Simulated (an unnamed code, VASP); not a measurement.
# Cross-check of Si62As (As-vacancy pair (E centre) in Si) between VASP and the unnamed code, part 3 of 4

One calculation is typed for both programs; each brings its own data sets. How far apart do they land? Of the first pair: The structure shown is the start of the unnamed-code relaxation below; VASP solves that cell, so the two are compared at the walk's first step.

VASP 6.6.1 and the unnamed code.

So far. Step 3 (VASP: single point, PBE, start cell, pair 1): The run ends at a pressure of 2.06 GPa, with forces up to 3.5 eV/Å. Step 5 (VASP: single point, PBE, pair 2): The run ends at a pressure of -0.12 GPa, with forces up to 0.35 eV/Å.

### Step 6. The unnamed code: single point, PBE, pair 2

Level of this step: the unnamed code beside VASP: Kohn-Sham DFT, plane waves, PBE (unnamed code).

The same cell, functional, mesh and smearing now go to the unnamed code.

The cell is taken from a series of runs on this material, whose earlier steps may have relaxed, scaled, displaced or heated it; both programs get it as it stands.

The input, input.yaml:

```yaml
crystal:
  lattice:
    - [10.94333757, 0.0, 0.0]
    - [0.0, 10.94333757, 0.0]
    - [0.0, 0.0, 10.94333757]
  atoms:
    - { symbol: Si, position: [-0.000455976, 0.001821726, 0.249236052] }
    - { symbol: Si, position: [0.000911286, 0.249534058, 2.5403e-05] }
    - { symbol: Si, position: [0.250119878, 0.001837659, -0.001429587] }
    - { symbol: As, position: [0.270167657, 0.266167418, 0.269254963] }
    - { symbol: Si, position: [0.128963984, 0.125754977, 0.371910287] }
    - { symbol: Si, position: [0.127397811, 0.370304822, 0.126440947] }
    - { symbol: Si, position: [0.372808839, 0.125778233, 0.127985258] }
    - { symbol: Si, position: [0.001621391, -0.00056488, 0.749144001] }
    - { symbol: Si, position: [0.004514338, 0.251040238, 0.497611248] }
    - { symbol: Si, position: [0.252599356, 0.001694498, 0.500686269] }
    - { symbol: Si, position: [0.254739958, 0.249530711, 0.745196238] }
    - { symbol: Si, position: [0.126547728, 0.127137829, 0.871847377] }
    - { symbol: Si, position: [0.1419885, 0.376530348, 0.609594782] }
    - { symbol: Si, position: [0.383315287, 0.124384264, 0.623599385] }
    - { symbol: Si, position: [0.375796343, 0.375346823, 0.874688409] }
    - { symbol: Si, position: [0.002265893, 0.498556682, 0.249035424] }
    - { symbol: Si, position: [-0.00015886, 0.748207908, -0.001119735] }
    - { symbol: Si, position: [0.249935929, 0.498583799, 0.001317217] }
    - { symbol: Si, position: [0.247759877, 0.755595232, 0.246853698] }
    - { symbol: Si, position: [0.130747619, 0.624261785, 0.371961877] }
    - { symbol: Si, position: [0.12267304, 0.878418826, 0.121714405] }
    - { symbol: Si, position: [0.372789136, 0.624506391, 0.129566415] }
    - { symbol: Si, position: [0.376131315, 0.875685111, 0.375258274] }
    - { symbol: Si, position: [0.006740871, 0.497172607, 0.744114092] }
    - { symbol: Si, position: [0.00292158, 0.746277356, 0.499869515] }
    - { symbol: Si, position: [0.277655874, 0.500343446, 0.472850067] }
    - { symbol: Si, position: [0.251595075, 0.748132263, 0.748485294] }
    - { symbol: Si, position: [0.126480178, 0.623132637, 0.873785337] }
    - { symbol: Si, position: [0.126825673, 0.874263551, 0.623683128] }
    - { symbol: Si, position: [0.377932807, 0.623887362, 0.62145713] }
    - { symbol: Si, position: [0.376003717, 0.872746702, 0.877083867] }
    - { symbol: Si, position: [0.501527236, 0.001738011, 0.251700806] }
    - { symbol: Si, position: [0.49853462, 0.251082157, 0.003594224] }
    - { symbol: Si, position: [0.750119272, -0.000567857, 0.000735906] }
    - { symbol: Si, position: [0.746049537, 0.249580474, 0.25379467] }
    - { symbol: Si, position: [0.624329637, 0.124531705, 0.382457431] }
    - { symbol: Si, position: [0.610494789, 0.376654163, 0.141046919] }
    - { symbol: Si, position: [0.872768225, 0.127134257, 0.125703655] }
    - { symbol: Si, position: [0.875582791, 0.375346795, 0.374918529] }
    - { symbol: Si, position: [0.501386892, -0.001501015, 0.753019038] }
    - { symbol: Si, position: [0.486175795, 0.256446437, 0.48546135] }
    - { symbol: Si, position: [0.753840663, -0.001432325, 0.500426869] }
    - { symbol: Si, position: [0.749497418, 0.250523347, 0.748605225] }
    - { symbol: Si, position: [0.625633242, 0.126038868, 0.877260288] }
    - { symbol: Si, position: [0.61980775, 0.366020617, 0.618908848] }
    - { symbol: Si, position: [0.878118864, 0.126066147, 0.624689489] }
    - { symbol: Si, position: [0.875837769, 0.373162573, 0.874823348] }
    - { symbol: Si, position: [0.473487591, 0.500509777, 0.276479134] }
    - { symbol: Si, position: [0.500848666, 0.746391291, 0.001880896] }
    - { symbol: Si, position: [0.745085716, 0.497154345, 0.005740999] }
    - { symbol: Si, position: [0.749404305, 0.748116629, 0.250667431] }
    - { symbol: Si, position: [0.622233109, 0.623862596, 0.37690483] }
    - { symbol: Si, position: [0.624590799, 0.874324004, 0.125904812] }
    - { symbol: Si, position: [0.874732259, 0.623118599, 0.12551734] }
    - { symbol: Si, position: [0.878012064, 0.872737043, 0.375132899] }
    - { symbol: Si, position: [0.501866509, 0.49666743, 0.74659561] }
    - { symbol: Si, position: [0.503196057, 0.753349563, 0.502302599] }
    - { symbol: Si, position: [0.747436615, 0.496707974, 0.500911487] }
    - { symbol: Si, position: [0.752095358, 0.746528452, 0.751110495] }
    - { symbol: Si, position: [0.624782703, 0.621319381, 0.875424682] }
    - { symbol: Si, position: [0.629167971, 0.875749935, 0.628254645] }
    - { symbol: Si, position: [0.876389706, 0.621272213, 0.623797975] }
    - { symbol: Si, position: [0.875768687, 0.874503493, 0.874825389] }
  host:
    repeats: [2, 2, 2]
    atoms:
      - { symbol: Si, position: [0.0, 0.0, 0.5] }
      - { symbol: Si, position: [0.0, 0.5, 0.0] }
      # ... 6 more atoms of the perfect host
total_charge: -1
basis:
  ecutwfc: 300
  xc_grid: 2
hamiltonian:
  xc: pbe
kpoints:
  mp_grid: { grid: [2, 2, 2], shift: [0.5, 0.5, 0.5] }
scf:
  occupations: { method: fermi_dirac, width: 0.01 }
  max_iter: 120
output:
  forces: true
  charged_corrections:
    epsilon: 12.99
    static_epsilon: 12.99
    defect_position: [0.3125, 0.3125, 0.3125]
  eigenvalues: true
checkpoint:
  read: "../relax1.run"
  write: "../point1.run"
  compress: false
  write_wavefunctions: true
  write_every: 100000
```

Run with:

```
$ dft run input.yaml --threads 2 --pin off --max-ram 4710MiB --backend cpu --events-out ev --progress --plain --runs-dir out
```

Numbers of over 12 decimals in the logs are rounded to 6 here.

What it wrote:

```text
[...]
Crystal: 63 atoms, lattice volume = 1310.537 Å³
Basis set: ecut = 300 eV, 15515 PW (Γ), exchange–correlation on 128×128×128 points (8 copies of the dense FFT grid, shifted against one another)
Bands: 195, of which v1, the nominal top of the filled ones, is band 132 counted from 1 (131 counted from 0)
Symmetry: 1 space group operations
[...]
k-points: 4 of 8 (time reversal used)
[...]
--- Band table (eV) ---
  k-point 0: bands = [... 128 lower, 5.2403, 5.4891, 5.5082, 6.2265, 6.5982, 6.8396, 6.9054, 6.9255, ... 59 higher]
  k-point 1: bands = [... 128 lower, 5.3580, 5.5001, 5.6653, 6.0745, 6.3758, 6.8226, 6.8669, 6.9485, ... 59 higher]
  k-point 2: bands = [... 128 lower, 5.3984, 5.5342, 5.7161, 5.8289, 6.6051, 6.7954, 6.8974, 6.9340, ... 59 higher]
  k-point 3: bands = [... 128 lower, 5.3578, 5.5002, 5.6654, 6.0771, 6.3726, 6.8225, 6.8667, 6.9490, ... 59 higher]
[key lines of the parts left out:]
SCF converged after 8 iterations
Free energy (F): -44266.086129 eV
Fermi energy:    6.296819 eV
```

The job ended after 62 s (2 threads of Arm Neoverse V2, shared host; peak memory 1.9 GiB).

### Step 7. Comparison

The two programs side by side:

| quantity | unnamed code | VASP | difference |
| --- | --- | --- | --- |
| gap on the k mesh (eV) | 0.146 | 0.146 | 0.000 |

Forces on 10 of the 63 atoms, those with the largest forces and the largest differences (eV/Å; atoms numbered as in POSCAR):

| atom | unnamed code x, y, z | VASP x, y, z |
| --- | --- | --- |
| Si4 | -0.056, -0.038, -0.018 | -0.071, -0.052, -0.007 |
| Si5 | 0.056, -0.014, 0.060 | 0.043, -0.005, 0.048 |
| Si6 | -0.020, -0.038, -0.052 | -0.009, -0.054, -0.067 |
| Si13 | -0.170, 0.084, -0.116 | -0.175, 0.083, -0.114 |
| Si25 | 0.027, -0.207, 0.154 | 0.017, -0.204, 0.162 |
| Si35 | -0.109, 0.080, -0.177 | -0.108, 0.080, -0.181 |
| Si40 | 0.164, 0.104, 0.166 | 0.172, 0.099, 0.174 |
| Si46 | -0.036, 0.257, -0.032 | -0.036, 0.257, -0.031 |
| Si47 | 0.167, -0.207, 0.032 | 0.176, -0.203, 0.023 |
| As63 | -0.255, -0.055, -0.259 | -0.244, -0.044, -0.248 |

The forces differ by 3.7 meV/Å r.m.s., which is 5.4 % of the r.m.s. force of 0.068 eV/Å (both taken over all components). A gap on the mesh is an upper bound, since the band edges may lie between its points. The cell carries a charge of -1 e against a uniform background, so its pressure also hangs on how the neutralising background is counted, and in a defect's cell a gap may be the spacing between its levels.

### Step 8. The unnamed code: relaxation, PBE

The two programs are compared at the cell with which this relaxation starts, whose forces are those of its first step.

The structure compared here is the start of the unnamed-code relaxation; VASP solves that cell, so the two are compared at the walk's first step.

The input, input.yaml:

```yaml
relax:
  f_tol: 0.02
  max_steps: 80
  random_displacement: { amplitude: 0.12, seed: 110 }
crystal:
  lattice:
    - [10.94333757, 0.0, 0.0]
    - [0.0, 10.94333757, 0.0]
    - [0.0, 0.0, 10.94333757]
  atoms:
    - { symbol: Si, position: [0.0, 0.0, 0.25] }
    - { symbol: Si, position: [0.0, 0.25, 0.0] }
    - { symbol: Si, position: [0.25, 0.0, 0.0] }
    - { symbol: As, position: [0.25, 0.25, 0.25] }
    - { symbol: Si, position: [0.125, 0.125, 0.375] }
    - { symbol: Si, position: [0.125, 0.375, 0.125] }
    - { symbol: Si, position: [0.375, 0.125, 0.125] }
    - { symbol: Si, position: [0.0, 0.0, 0.75] }
    - { symbol: Si, position: [0.0, 0.25, 0.5] }
    - { symbol: Si, position: [0.25, 0.0, 0.5] }
    - { symbol: Si, position: [0.25, 0.25, 0.75] }
    - { symbol: Si, position: [0.125, 0.125, 0.875] }
    - { symbol: Si, position: [0.125, 0.375, 0.625] }
    - { symbol: Si, position: [0.375, 0.125, 0.625] }
    - { symbol: Si, position: [0.375, 0.375, 0.875] }
    - { symbol: Si, position: [0.0, 0.5, 0.25] }
    - { symbol: Si, position: [0.0, 0.75, 0.0] }
    - { symbol: Si, position: [0.25, 0.5, 0.0] }
    - { symbol: Si, position: [0.25, 0.75, 0.25] }
    - { symbol: Si, position: [0.125, 0.625, 0.375] }
    - { symbol: Si, position: [0.125, 0.875, 0.125] }
    - { symbol: Si, position: [0.375, 0.625, 0.125] }
    - { symbol: Si, position: [0.375, 0.875, 0.375] }
    - { symbol: Si, position: [0.0, 0.5, 0.75] }
    - { symbol: Si, position: [0.0, 0.75, 0.5] }
    - { symbol: Si, position: [0.25, 0.5, 0.5] }
    - { symbol: Si, position: [0.25, 0.75, 0.75] }
    - { symbol: Si, position: [0.125, 0.625, 0.875] }
    - { symbol: Si, position: [0.125, 0.875, 0.625] }
    - { symbol: Si, position: [0.375, 0.625, 0.625] }
    - { symbol: Si, position: [0.375, 0.875, 0.875] }
    - { symbol: Si, position: [0.5, 0.0, 0.25] }
    - { symbol: Si, position: [0.5, 0.25, 0.0] }
    - { symbol: Si, position: [0.75, 0.0, 0.0] }
    - { symbol: Si, position: [0.75, 0.25, 0.25] }
    - { symbol: Si, position: [0.625, 0.125, 0.375] }
    - { symbol: Si, position: [0.625, 0.375, 0.125] }
    - { symbol: Si, position: [0.875, 0.125, 0.125] }
    - { symbol: Si, position: [0.875, 0.375, 0.375] }
    - { symbol: Si, position: [0.5, 0.0, 0.75] }
    - { symbol: Si, position: [0.5, 0.25, 0.5] }
    - { symbol: Si, position: [0.75, 0.0, 0.5] }
    - { symbol: Si, position: [0.75, 0.25, 0.75] }
    - { symbol: Si, position: [0.625, 0.125, 0.875] }
    - { symbol: Si, position: [0.625, 0.375, 0.625] }
    - { symbol: Si, position: [0.875, 0.125, 0.625] }
    - { symbol: Si, position: [0.875, 0.375, 0.875] }
    - { symbol: Si, position: [0.5, 0.5, 0.25] }
    - { symbol: Si, position: [0.5, 0.75, 0.0] }
    - { symbol: Si, position: [0.75, 0.5, 0.0] }
    - { symbol: Si, position: [0.75, 0.75, 0.25] }
    - { symbol: Si, position: [0.625, 0.625, 0.375] }
    - { symbol: Si, position: [0.625, 0.875, 0.125] }
    - { symbol: Si, position: [0.875, 0.625, 0.125] }
    - { symbol: Si, position: [0.875, 0.875, 0.375] }
    - { symbol: Si, position: [0.5, 0.5, 0.75] }
    - { symbol: Si, position: [0.5, 0.75, 0.5] }
    - { symbol: Si, position: [0.75, 0.5, 0.5] }
    - { symbol: Si, position: [0.75, 0.75, 0.75] }
    - { symbol: Si, position: [0.625, 0.625, 0.875] }
    - { symbol: Si, position: [0.625, 0.875, 0.625] }
    - { symbol: Si, position: [0.875, 0.625, 0.625] }
    - { symbol: Si, position: [0.875, 0.875, 0.875] }
  host:
    repeats: [2, 2, 2]
    atoms:
      - { symbol: Si, position: [0.0, 0.0, 0.5] }
      - { symbol: Si, position: [0.0, 0.5, 0.0] }
      # ... 6 more atoms of the perfect host
basis:
  ecutwfc: 300
  xc_grid: 2
hamiltonian:
  xc: pbe
kpoints:
  mp_grid: { grid: [1, 1, 1], shift: [0.25, 0.25, 0.25] }
magnetization:
  spin_polarized: true
  initial_magnetization: 1
  spin_locking: { lock_magnetization: hard }
scf:
  occupations: { method: fermi_dirac, width: 0.01 }
  max_iter: 120
output:
  forces: true
  charged_corrections:
    epsilon: 12.99
    static_epsilon: 12.99
    defect_position: [0.3125, 0.3125, 0.3125]
checkpoint:
  write: "../relax0.run"
  compress: false
  write_wavefunctions: true
  write_every: 100000
```

What it wrote:

```text
[...]
Crystal: 63 atoms, lattice volume = 1310.537 Å³
Basis set: ecut = 300 eV, 15515 PW (Γ), exchange–correlation on 128×128×128 points (8 copies of the dense FFT grid, shifted against one another)
Bands: 195, of which v1, the nominal top of the filled ones, is band 132 counted from 1 (131 counted from 0)
Symmetry: 1 space group operations
k-points: 1
[...]
Starting moments: Σ|m| = 1 μB on 63 of 63 sites
[...]
- { symbol: As, position: [0.267883, 0.266515, 0.265629] }
    - { symbol: Si, position: [0.127611, 0.126283, 0.370464] }
    - { symbol: Si, position: [0.127482, 0.370372, 0.125853] }
    - { symbol: Si, position: [0.371648, 0.126194, 0.125903] }
    - { symbol: Si, position: [5.03396979564487e-5, -0.00128793, 0.748738] }
    - { symbol: Si, position: [0.00226677, 0.249072, 0.498106] }
[...]
- { symbol: Si, position: [0.627107, 0.625850, 0.875791] }
    - { symbol: Si, position: [0.625328, 0.875363, 0.623798] }
    - { symbol: Si, position: [0.876475, 0.624002, 0.623748] }
    - { symbol: Si, position: [0.875651, 0.874302, 0.874754] }
```

Run time: 7.7 min. Hardware: 2 threads of Arm Neoverse V2, shared host; peak memory 1.8 GiB.

(Part 3 of 4 ends here.)

[Lines on the potential files, build, host, timing and source positions are cut from VASP's logs without a mark.]

[Logs are printed without paths, hosts, clocks, repeated set-up lines and the standing remarks that a program may print on its own settings, such as how far it seeks lower states.]

[Hosts, paths, dates, database ids (printed as entryN), source tags and the programs' standing remarks are cut or masked in the printed files.]

[VASP runs that did not converge can be left out without a line of their own.]
